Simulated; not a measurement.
Two inputs for SrH4O3

This input was run with an electronic-structure code:

```yaml
crystal:
  lattice:
    - [3.6640731325, 0.0, 0.0]
    - [0.0, 6.62147852, 0.0]
    - [-0.0025583312, 0.0, 6.1227433003]
  atoms:
    - { symbol: Sr, position: [0.99911422, 0.7509789, 0.37013798] }
    - { symbol: Sr, position: [0.00088578, 0.2509789, 0.62986202] }
    - { symbol: H, position: [0.78811261, 0.8275833, 0.87852002] }
    - { symbol: H, position: [0.20709875, 0.82872182, 0.87861444] }
    - { symbol: H, position: [0.21188739, 0.3275833, 0.12147998] }
    - { symbol: H, position: [0.79290125, 0.32872182, 0.12138556] }
    - { symbol: H, position: [0.49462809, 0.59757623, 0.0308269] }
    - { symbol: H, position: [0.50537191, 0.09757623, 0.9691731] }
    - { symbol: H, position: [0.5013024, 0.60170518, 0.70515824] }
    - { symbol: H, position: [0.4986976, 0.10170518, 0.29484176] }
    - { symbol: O, position: [0.99735967, 0.87591654, 0.78620928] }
    - { symbol: O, position: [0.00264033, 0.37591654, 0.21379072] }
    - { symbol: O, position: [0.4983229, 0.74177682, 0.05676696] }
    - { symbol: O, position: [0.5016771, 0.24177682, 0.94323304] }
    - { symbol: O, position: [0.49991952, 0.53534321, 0.56429162] }
    - { symbol: O, position: [0.50008048, 0.03534321, 0.43570838] }
kpoints:
  mp_grid: { grid: [7, 4, 4] }
scf:
  occupations: { method: fermi_dirac, width: 0.02 }
hamiltonian:
  xc: pbesol
  pseudopotentials: { kind: paw }
output:
  forces: true
  stress: true
  populations: true
  efg:
    quadrupole_moments_barn: { Sr: 0.305, H: 0.00285783, O: -0.02558 }
    contact_densities: true
total_charge: -1
```

It converged. Of its output the block on the nuclei alone is shown, without the SCF iterations, energies, forces and stress (one atom of each set):

```
--- PAW observables at the nuclei: V_zz in 10²¹ V/m², potentials from the cell's mean, atoms counted from 1 ---
  atom   1  Sr V_zz =    -2.482882   η = 0.8672   by run symmetry: allowed   C_q = -18.3109 MHz
            electrostatic potential = -5506.575500 V   contact ρ = 400384.918118 e/Å³
  atom   3  H  V_zz =    +2.646884   η = 0.1232   by run symmetry: allowed   C_q = +0.1829 MHz
            electrostatic potential = -37.228446 V   contact ρ = 2.686174 e/Å³
  atom   4  H  V_zz =    +2.678459   η = 0.1239   by run symmetry: allowed   C_q = +0.1851 MHz
            electrostatic potential = -37.236592 V   contact ρ = 2.692316 e/Å³
  atom   7  H  V_zz =    +4.319984   η = 0.0281   by run symmetry: allowed   C_q = +0.2985 MHz
            electrostatic potential = -38.059744 V   contact ρ = 3.030014 e/Å³
  atom   9  H  V_zz =    +4.343173   η = 0.0056   by run symmetry: allowed   C_q = +0.3001 MHz
            electrostatic potential = -37.980062 V   contact ρ = 3.029199 e/Å³
  atom  11  O  V_zz =    -9.825954   η = 0.8158   by run symmetry: allowed   C_q = +6.0776 MHz
            electrostatic potential = -619.184859 V   contact ρ = 2142.328690 e/Å³
  atom  13  O  V_zz =   +10.902047   η = 0.1632   by run symmetry: allowed   C_q = -6.7432 MHz
            electrostatic potential = -620.144939 V   contact ρ = 2144.677490 e/Å³
  atom  15  O  V_zz =   +10.665254   η = 0.0693   by run symmetry: allowed   C_q = -6.5967 MHz
            electrostatic potential = -620.064590 V   contact ρ = 2143.099487 e/Å³
```

(1) Can these gradients be trusted, and how do they compare with a run on standard settings?

Results:

(1) Only as results of these settings. Against the standard input the change is `hamiltonian.xc`: pbe → pbesol; `total_charge`: not typed → -1. A site carries the number of its first atom; V_zz in 10²¹ V/m².

| site | V_zz standard | η standard | V_zz here | η here |
| --- | --- | --- | --- | --- |
| Sr | 4.05 | 0.77 | -2.48 | 0.87 |
| H3 | 2.61 | 0.11 | 2.65 | 0.12 |
| H4 | 2.64 | 0.11 | 2.68 | 0.12 |
| H7 | 4.43 | 0.02 | 4.32 | 0.03 |
| H9 | 4.47 | 0.00 | 4.34 | 0.01 |
| O11 | -10.58 | 0.79 | -9.83 | 0.82 |
| O13 | 12.57 | 0.14 | 10.90 | 0.16 |
| O15 | 12.69 | 0.08 | 10.67 | 0.07 |

The largest change of V_zz along a kept axis is on O15, from 12.69 to 10.67. In per cent, |V_zz| changes by -3 to +1 on H, -16 to -7 on O (all sites that start above 2, bar those whose gradient vanishes or changes sign or whose main axis turns by over 40°). On Sr the largest principal value lies along another axis in the second run, so the two V_zz can't be compared directly. The changed cell holds a charge of -1 on a uniform background, so it isn't the neutral crystal. It has an odd number of electrons and no spin polarisation, so the extra carrier is shared by both spins and spread out, where a real one carries spin and can localise. At these positions the changed run has forces up to 1.3 eV/Å, so its atoms aren't at their own equilibrium. The gap no longer holds the Fermi energy in the changed run, so its gradients also hang on the k-mesh and the smearing. SCF iterations: 7 and 9.

On the reference run: The largest force is 0.4 eV/Å, so the atoms aren't at the calculated equilibrium and relaxing them would move these values. Without spin–orbit coupling (the program notes it for Sr) the gradients can shift by some per cent, and by up to a factor of two, as the program warns. The lattice is static: at room temperature water may turn and average the couplings of its hydrogen.

Cost: of two timed runs behind this (inputs of 16 atoms), the shorter needed 49 s of wall time and the longer 59 s, on one thread of Arm Neoverse V1. Launch command: `dft run input.yaml --threads 1 --pin off --max-ram 2560MiB --backend cpu --events-out ev --progress --plain --runs-dir out`. The hosts were shared, and the program was a development build.
